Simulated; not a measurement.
# Lattice vibrations of InGa₃N₄ at Γ

Method: DFT PBEsol, scalar-relativistic, plane waves, PAW. Cutoff 420 eV, 12×12×4 k-points (Γ-centred), fixed occupations. No spin polarisation. Phonons by linear response, acoustic sum rule imposed.

Equilibrium structure at this level:
```yaml
crystal:
  lattice:
    - [3.26399, 0.00000, 0.00000]
    - [-1.63200, 2.82670, 0.00000]
    - [0.00000, 0.00000, 10.71357]
  atoms:
    - { symbol: In, position: [0.00000, 0.00000, 0.99786] }
    - { symbol: Ga, position: [0.66667, 0.33333, 0.25936] }
    - { symbol: Ga, position: [0.66667, 0.33333, 0.73801] }
    - { symbol: Ga, position: [0.00000, 0.00000, 0.49855] }
    - { symbol: N, position: [0.66667, 0.33333, 0.07984] }
    - { symbol: N, position: [0.66667, 0.33333, 0.55610] }
    - { symbol: N, position: [0.00000, 0.00000, 0.31671] }
    - { symbol: N, position: [0.00000, 0.00000, 0.79536] }
```

The run warned that the force constants aren't converged on this k mesh, so the frequencies and all that is formed from them are rough.

Problem. Is this structure stable against zone-centre distortions?

Solution. Yes, at Γ: no optical mode is imaginary. Strains and other wave vectors aren't tested by this run.

Problem. List the optical modes at Γ (i marks imaginary ones).

Solution.
```csv
frequency (cm⁻¹),degeneracy,IR intensity of the level ((D/Å)²/amu)
76,2,0.04
98,2,0.01
128,2,0.00
198,1,0.02
223,1,0.13
306,1,0.03
491,2,46.84
499,2,41.78
504,2,3.22
512,1,56.65
547,2,18.86
634,1,5.40
676,1,0.02
706,1,0.57
```

Cost: 1 run of about 80 core-minutes, on Arm Neoverse N1 (shared hosts).